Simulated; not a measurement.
# SiC with yttrium replacing C: field gradients at two levels of theory

Cell: a supercell of SiC (wurtzite type, P6_3mc) built from a COD entry, with the ions relaxed around the defect (PBE).

```
Si Y C
1.0
     6.15200    0.00000    0.00000
    -4.61400    7.99168    0.00000
     0.00000    0.00000   10.09600
Si Y C
24 1 23
Direct
  0.13085 0.21133 0.99014
  0.15099 0.21703 0.49973
  0.16017 0.55137 0.99804
  0.15746 0.55335 0.50581
  0.15989 0.88759 0.99904
  0.15734 0.88616 0.50671
  0.65464 0.21901 0.99788
  0.66107 0.22209 0.50611
  0.66118 0.55358 0.99982
  0.66844 0.55620 0.50503
  0.65725 0.88619 0.99698
  0.65427 0.88397 0.50187
  0.41330 0.04851 0.28094
  0.32578 0.10997 0.75107
  0.41932 0.56316 0.28446
  0.32845 0.44235 0.75012
  0.33496 0.77337 0.24992
  0.32640 0.77550 0.75210
  0.83321 0.10623 0.25104
  0.82044 0.10718 0.74499
  0.84777 0.44675 0.25178
  0.82695 0.44256 0.75294
  0.83737 0.78545 0.25118
  0.82625 0.77596 0.75185
  0.32737 0.27764 0.22449
  0.15939 0.22020 0.68649
  0.16138 0.55019 0.18212
  0.15911 0.55289 0.69079
  0.16213 0.88566 0.18368
  0.16015 0.88746 0.69146
  0.67087 0.22549 0.18597
  0.65846 0.22276 0.68938
  0.68154 0.55945 0.18778
  0.66326 0.55424 0.68987
  0.66582 0.88861 0.18072
  0.65719 0.88387 0.68773
  0.32838 0.10933 0.43925
  0.32072 0.10878 0.93713
  0.33036 0.44348 0.44151
  0.32673 0.44134 0.93657
  0.32003 0.77455 0.44002
  0.32320 0.77367 0.93767
  0.81538 0.10567 0.44482
  0.80648 0.10342 0.92790
  0.82826 0.44185 0.43897
  0.82603 0.44159 0.93862
  0.83045 0.77850 0.43986
  0.82529 0.77516 0.93766
```

Atoms are numbered from 1 in the order listed; like atoms form one site, named after its first atom.

First run. Level of theory: DFT, PBE, plane waves and PAW, scalar-relativistic, collinear spin, 420 eV cutoff, Γ-centred 4×3×2 k-points, Fermi–Dirac smearing 0.01 eV. Start moments as typed (μB): 1 on each Y, none on the rest.

```csv
site,atom,V_zz (10²¹ V/m²),η,m (μB)
Si1,1,-4.79,0.55,0.00
Si2,2,2.06,0.28,0.00
Si4,4,1.44,0.59,0.00
Si6,6,1.80,0.25,0.00
Si12,12,0.36,0.60,0.00
Si13,13,-3.83,0.76,0.00
Si14,14,0.35,0.99,0.00
Si15,15,-8.22,0.22,0.00
Si19,19,-5.37,0.42,0.00
Si21,21,-2.50,0.37,0.00
Si23,23,2.03,0.51,0.00
Y,25,-12.05,0.10,0.00
C37,37,0.51,0.93,0.00
C39,39,-0.34,0.89,0.00
```

Second run. The same atoms and settings, except that the functional is r2SCAN and the cutoff is 500 eV.

**Question.** Given the first result, estimate the second.

**Answer.** 

```
site  atom    V_zz     η  change of V_zz  m (μB)
 Si1     1   -5.07  0.53           -0.28    0.00
 Si2     2    2.12  0.23           +0.06    0.00
 Si4     4    1.41  0.57           -0.03    0.00
 Si6     6    1.78  0.20           -0.02    0.00
Si12    12    0.35  0.75           -0.01    0.00
Si13    13   -4.16  0.71           -0.33    0.02
Si14    14   -0.37  0.99               –    0.00
Si15    15   -8.72  0.21           -0.50    0.00
Si19    19   -5.64  0.41           -0.27    0.01
Si21    21   -2.55  0.36           -0.05    0.00
Si23    23    2.06  0.49           +0.03    0.00
   Y    25  -12.20  0.11           -0.15    0.02
 C37    37    0.54  0.83           +0.03    0.00
 C39    39    0.35  0.98               –    0.00
```

The largest change of V_zz along a kept axis is on Si15, from -8.22 to -8.72. In per cent, |V_zz| changes by +2 to +9 on Si, +1 on Y (all sites that start above 2). On Si14, C39 the largest principal value lies along another axis in the second run, so the two V_zz can't be compared directly. The table leaves out 34 of the 48 sites, with |V_zz| up to 1.45; their tensors move by 0.07 at most along any direction. The statements above cover all sites. The absolute magnetisation of the cell goes from 0.0 to 0.4 μB.

The defect repeats with the cell of 48 atoms, so it feels its images: sites between two images don't show the values beside a lone defect, and zeros or small values of η there can come from the images' arrangement. C and Si carry a gradient in the pure host already, so the values there aren't the defect's effect alone. The defect cell has no gap above 0.1 eV on its mesh, so the values can hang on the smearing and the k-mesh. Without spin–orbit coupling (the program notes it for Y) the gradients can shift by some per cent, and by up to a factor of two as the program warns.
For the first run: The centre was started off its lattice site, so that it could distort. The cell keeps the host's lattice, and with the defect in it the PBE pressure is 12 GPa. The start moments die out, and the run ends without spin.
For the second run: The program didn't check the stability of this electronic state in full, so a lower one may lie near. The cell keeps the host's lattice, and with the defect in it the r2SCAN pressure is 9 GPa. The run lost most of its start moments on Y; a state with other moments may lie lower.

Run times: of two timed runs behind this (inputs of 48 atoms), the shorter needed 5.3 min of wall time and the longer 22 min, on 4 threads of Arm Neoverse V1 or Arm Neoverse V2. Launch command: `dft run input.yaml --threads 4 --pin off --max-ram 10240MiB --backend cpu --events-out ev --progress --plain --runs-dir out`. The machines were shared with other jobs. The program was a development build.
